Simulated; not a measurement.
PbS: the change of energy above lowest point and pressure with volume scale

Results calculated with an electronic-structure code, not measured. Free energy against uniform scaling of the volume at fixed shape and fractions; periodic cell, basis, potentials, k mesh and filling as listed.

The cell before it is scaled or strained (space group Cmcm, No. 63):
```
CELL_PARAMETERS angstrom
2.08000 -5.99130 0.00000
2.08000 5.99130 0.00000
0.00000 0.00000 4.27930
ATOMIC_POSITIONS crystal
Pb 0.86944 0.13056 0.75000
Pb 0.13056 0.86944 0.25000
S 0.64520 0.35480 0.75000
S 0.35480 0.64520 0.25000
```

Settings of every row: functional LDA; dispersion none; potentials PAW; wave cutoff 510 eV; density cutoff 2040 eV; k mesh 6x6x6; k shift 0x0x0; occupations fixed; smearing width 0 eV; spin none.

Limits: no spin-orbit coupling, which can matter with elements this heavy; the cell comes from a prototype or a list of computed structures and needn't be the stable phase.

```
row  volume scale  V (Å³/atom)  energy above lowest point (meV/atom)  pressure (GPa)
  1          0.88       23.464                                     ?               ?
  2          0.92       24.531                                     0            1.27
  3          0.96       25.598                                   0.8            -1.4
  4             1       26.664                                  17.4           -3.51
  5          1.04       27.731                                  46.6           -5.19
  6          1.08       28.797                                  85.7           -6.52
  7          1.12       29.864                                 132.8           -7.57
```

Question: what energy above lowest point and pressure should row 1 give?

Worked fit of energy above lowest point. Take u = (V_r/V)^(2/3) − 1 with V_r = 27.198 Å³ an atom, which is twice the finite (Eulerian) strain; such expansions in the strain, on which the Birch-Murnaghan equation of state is built, carry the rest volume and the bulk modulus. The shown rows have u = 0.07123, 0.04125, 0.01331, -0.01285, -0.03737, -0.06044. Least squares give energy above lowest point = 30.62 − 1120.09 × u + 9554.5 × u² + 1910 × u³ meV/atom; a parabola predicts inner rows, each left out in turn, worse (root mean square 0.18 against 0.025 meV/atom). All shown rows lie on it to the printed digit. Its lowest point lies at u = 0.0576, or V = 25.01 Å³ an atom, and the curvature there gives the bulk modulus at fixed shape and fractions, B = (4/9)(1 + u)² E″(u)/V = 63 GPa. Letting shape and atoms relax would as a rule lower it, by much in layered, chain or molecular crystals. The withheld row has u = 0.10346, so the fit gives 30.62 − 1120.09 × (0.10346) + 9554.5 × (0.10346)² + 1910 × (0.10346)³ = 19.1 meV/atom.

The calculation gave 19.2 meV/atom. The fit lies 0.1 meV/atom (0.075 % of the column's range) below it, one unit of the last digit. This row lies beyond the range of the fit.

Worked fit of pressure. Take u = (V_r/V)^(2/3) − 1 with V_r = 27.198 Å³ an atom, which is twice the finite (Eulerian) strain; such expansions in the strain, on which the Birch-Murnaghan equation of state is built, carry the rest volume and the bulk modulus. The shown rows have u = 0.07123, 0.04125, 0.01331, -0.01285, -0.03737, -0.06044. Least squares give pressure = −4.401 + 64.015 × u + 204 × u² + 208.4 × u³ GPa; a parabola predicts inner rows, each left out in turn, worse (root mean square 0.019 against 0.0032 GPa). All shown rows lie on it to the printed digit. The pressure vanishes at u = 0.0576, or V = 25.01 Å³ an atom, and there the bulk modulus at fixed shape and fractions is B = −V dP/dV = (2/3)(1 + u) dP/du = 63.2 GPa. Letting shape and atoms relax would as a rule lower it, by much in layered, chain or molecular crystals. The withheld row has u = 0.10346, so the fit gives −4.401 + 64.015 × (0.10346) + 204 × (0.10346)² + 208.4 × (0.10346)³ = 4.64 GPa.

The calculation gave 4.62 GPa. The fit lies 0.02 GPa (0.16 % of the column's range) above it; its largest miss of a shown row is 0.00 GPa. This row lies beyond the range of the fit.

Timing: 7 timed runs behind this (inputs of 4 atoms) took 6.2 to 8.4 s of wall time each (median 7.1 s), on one thread of Arm Neoverse V1. The hosts were shared, and the program was a development build.
